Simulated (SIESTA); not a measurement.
A run of SIESTA 5.4.2:

Contents of LuH2.fdf:

```
SystemName                      LuH2
SystemLabel                     LuH2
NumberOfSpecies                 2
NumberOfAtoms                   3
%block ChemicalSpeciesLabel
  1  71 Lu
  2   1 H
%endblock ChemicalSpeciesLabel

LatticeConstant                 1.0 Ang
%block LatticeVectors
     0.0000000000     2.5165000000     2.5165000000
     2.5165000000     0.0000000000     2.5165000000
     2.5165000000     2.5165000000     0.0000000000
%endblock LatticeVectors
AtomicCoordinatesFormat         Fractional
%block AtomicCoordinatesAndAtomicSpecies
    -0.0095860000    -0.0058400000     0.0158420000  1  Lu
     0.7538000000     0.7340790000     0.7701110000  2  H
     0.2336150000     0.2646430000     0.2484990000  2  H
%endblock AtomicCoordinatesAndAtomicSpecies

%block kgrid.MonkhorstPack
    9   0   0  0.0
    0   9   0  0.0
    0   0   9  0.0
%endblock kgrid.MonkhorstPack
XC.Functional                   GGA
XC.Authors                      PBE
PAO.BasisSize                   DZP
PAO.EnergyShift                 0.002 Ry
Mesh.Cutoff                     500 Ry
OccupationFunction              FD
ElectronicTemperature           0.05 eV
MaxSCFIterations                120
SCF.MustConverge                false
SCF.Mixer.Method                Pulay
SCF.Mixer.Weight                0.25
SCF.Mixer.History               8
SCF.DM.Tolerance                5.0e-05
SCF.H.Tolerance                 1.0e-03 eV
WriteForces                     true
Charge.Mulliken                 end
%block PAO.Basis
  Lu 6
  n=5 0 1
    3.448
  n=6 0 2
    9.223 0.000
  n=5 1 1
    4.231
  n=6 1 1
    9.223
  n=5 2 2
    9.500 0.000
  n=4 3 2
    3.684 0.000
%endblock PAO.Basis
```

Potentials or basis: PseudoDojo 0.4 standard (PBE files), DZP (energy shift 0.002 Ry; radii capped at 9.5 bohr).

Launch:

```console
$ siesta LuH2.fdf > LuH2.out 2>&1
```

Hardware: 1 thread of Arm Neoverse V2 (shared host).

Task: How long does it take, and how much memory?

Result: Wall time 56 s on 1 thread of Arm Neoverse V2, with other jobs on the host, peak memory 0.24 GiB. Counts: scf iterations 10, k points 365, bands 43.
